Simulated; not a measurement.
**KH: frozen-core PAW against all-electron methods**

```
CELL_PARAMETERS angstrom
0.00000 2.85000 2.85000
2.85000 0.00000 2.85000
2.85000 2.85000 0.00000
ATOMIC_POSITIONS crystal
K 0.00000 0.00000 0.00000
H 0.50000 0.50000 0.50000
```

Atoms are numbered in the order listed.

Conventional cell: a = 5.700 Å, b = 5.700 Å, c = 5.700 Å, α = 90.00°, β = 90.00°, γ = 90.00°. K (atom 1) has 6 H at 2.85 Å as nearest neighbours. H (atom 2) has 6 K at 2.85 Å as nearest neighbours.

The cell is COD entry 9008653, as deposited and not checked against the literature; nothing was relaxed.

Levels of theory: DFT, r2SCAN, PAW with the program's default frozen-core files, scalar-relativistic; DFT, r2SCAN, all-electron LAPW, scalar-relativistic.

For PAW: a Γ-centred 7×7×7 k mesh, Fermi–Dirac smearing of 0.02 eV, cutoff 500 eV, no spin polarisation; the PAW files were made with PBE, and the program remakes their frozen cores for this functional. LAPW targets a basis error of 0.25 meV/atom. The runs share mesh, smearing and spin set-up. Plane-wave (PAW) pressures include the program's estimate of the Pulay term.

Stress and pressure are positive in compression.

Levels count from the top of the valence band.

| quantity | PAW | LAPW |
| --- | --- | --- |
| pressure (GPa) | -0.31 | -0.31 |
| band gap (eV) | 3.875 | 3.880 |
| highest filled level at X (eV) | -0.396 | -0.392 |
| lowest empty level at X (eV) | 5.763 | 5.762 |
| highest filled level at Γ (eV) | -1.856 | -1.852 |
| lowest empty level at Γ (eV) | 8.331 | 8.336 |

PAW's pressure differs from the LAPW value by about 0.01 GPa or less.

Of two timed runs behind this (inputs of 2 atoms), the shorter needed 4.2 s of wall time and the longer 7.4 s, on one thread of Arm Neoverse V1. Launch command: `dft run input.yaml --threads 1 --pin off --max-ram 2048MiB --backend cpu --events-out ev --progress --plain --runs-dir out`. The hosts were shared with other jobs. The program was a development build.
